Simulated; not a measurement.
**InPd3: computed DOS**

```cif
data_structure
_symmetry_space_group_name_H-M 'P 1'
_symmetry_Int_Tables_number 1
_cell_length_a 4.7615
_cell_length_b 4.7615
_cell_length_c 4.7615
_cell_angle_alpha 128.566
_cell_angle_beta 128.566
_cell_angle_gamma 75.711
_cell_volume 64.20
loop_
_atom_site_label
_atom_site_type_symbol
_atom_site_fract_x
_atom_site_fract_y
_atom_site_fract_z
_atom_site_occupancy
In1 In 0.00000 0.00000 0.00000 1
Pd1 Pd 0.75000 0.25000 0.50000 1
Pd2 Pd 0.25000 0.75000 0.50000 1
Pd3 Pd 0.50000 0.50000 0.00000 1
```

The runs use the primitive cell with vectors (-2.066, 2.066, 3.759), (2.066, -2.066, 3.759), (2.066, 2.066, -3.759) Å, to which the k mesh refers.

Conventional cell: a = 4.132 Å, b = 4.132 Å, c = 7.519 Å, α = 90.00°, β = 90.00°, γ = 90.00°. In (atom 1) is surrounded by 12 Pd at 2.79 to 2.92 Å. Around Pd (atom 2) lie 4 In at 2.79 Å and 8 Pd at 2.79 to 2.92 Å. Pd (atom 4) is surrounded by 8 Pd at 2.79 Å and 4 In at 2.92 Å.

Structure from Materials Project entry mp-1007664 (possibly hypothetical), not relaxed further.

Spin polarisation is left out, and whether a magnetic state lies lower isn't shown here.

Spin–orbit coupling is left out, though it moves levels of the heavy atoms by tenths of an eV or more.

Method: DFT, r2SCAN, all-electron LAPW, scalar-relativistic.

Settings: a Γ-centred 12×12×12 k mesh, Fermi–Dirac smearing of 0.05 eV, basis error target 0.5 meV/atom, no spin polarisation.

States per eV and cell, averaged over 0.4 eV, from -9.0 to 5.6 eV, with energies (bin centres) from the Fermi level; empty bins are left out. The partial columns, the largest 5 alone, are projections on Löwdin-orthogonalised atomic shells (those that the program's projection atoms carry: the occupied ones and, for some elements, an empty d or f shell; other empty shells have no column), summed over atoms of an element. Weights on diffuse s and p shells depend on that basis and aren't pure angular character.

```
E (eV)  total  Pd 4d  In 5p  In 5s  Pd 4s  In 4d
  -8.9   0.04   0.00   0.01   0.03   0.00   0.00
  -8.5   0.22   0.00   0.06   0.15   0.01   0.00
  -8.1   0.36   0.02   0.11   0.21   0.01   0.00
  -7.7   0.52   0.04   0.15   0.29   0.01   0.00
  -7.3   0.79   0.12   0.18   0.45   0.01   0.00
  -6.9   1.74   0.49   0.20   0.99   0.01   0.00
  -6.5   1.34   0.56   0.04   0.70   0.00   0.00
  -5.3   0.70   0.38   0.28   0.01   0.02   0.00
  -4.9   3.49   2.00   1.33   0.05   0.06   0.01
  -4.5   2.96   2.27   0.61   0.01   0.02   0.01
  -4.1   7.97   7.09   0.70   0.05   0.02   0.03
  -3.7   8.16   7.62   0.38   0.04   0.01   0.02
  -3.3   5.97   5.51   0.33   0.04   0.01   0.01
  -2.9   7.64   7.06   0.42   0.06   0.00   0.01
  -2.5   6.22   5.68   0.38   0.07   0.00   0.01
  -2.1   7.18   6.73   0.27   0.08   0.00   0.02
  -1.7   7.49   7.05   0.26   0.09   0.00   0.02
  -1.3   9.08   8.54   0.28   0.15   0.00   0.01
  -0.9   3.17   2.87   0.17   0.07   0.00   0.00
  -0.5   6.03   5.60   0.23   0.10   0.00   0.00
  -0.1   1.73   1.12   0.42   0.09   0.00   0.00
   0.3   1.19   0.59   0.41   0.08   0.00   0.00
   0.7   1.08   0.46   0.43   0.08   0.00   0.00
   1.1   1.33   0.51   0.59   0.08   0.00   0.00
   1.5   1.31   0.42   0.62   0.09   0.00   0.00
   1.9   1.19   0.33   0.58   0.09   0.00   0.00
   2.3   1.13   0.26   0.55   0.08   0.00   0.00
   2.7   1.05   0.21   0.51   0.08   0.00   0.00
   3.1   1.04   0.18   0.48   0.07   0.00   0.00
   3.5   0.77   0.12   0.39   0.06   0.00   0.00
   3.9   0.70   0.10   0.35   0.06   0.00   0.00
   4.3   0.86   0.11   0.38   0.06   0.00   0.00
   4.7   1.44   0.12   0.34   0.12   0.00   0.00
   5.1   1.03   0.08   0.29   0.06   0.00   0.00
   5.5   0.89   0.06   0.25   0.03   0.00   0.00
```

Task: Which of the resolved shells contributes most within 0.3 eV of the Fermi level?

Result: Pd 4d, with 61 % of all states there; In 5p follows with 27 %.

Task: Where is the centre of the filled Pd 4d states between -14 eV and the top of the filled states?

Result: -2.61 eV from the Fermi level.

The run behind this (4 atoms in its input) took 7.5 min (wall time) on one thread (processor not recorded). The command was `dft run input.yaml --threads 1 --pin off --max-ram 4096MiB --backend cpu --events-out ev --progress --plain --runs-dir out`. The program was a development build.
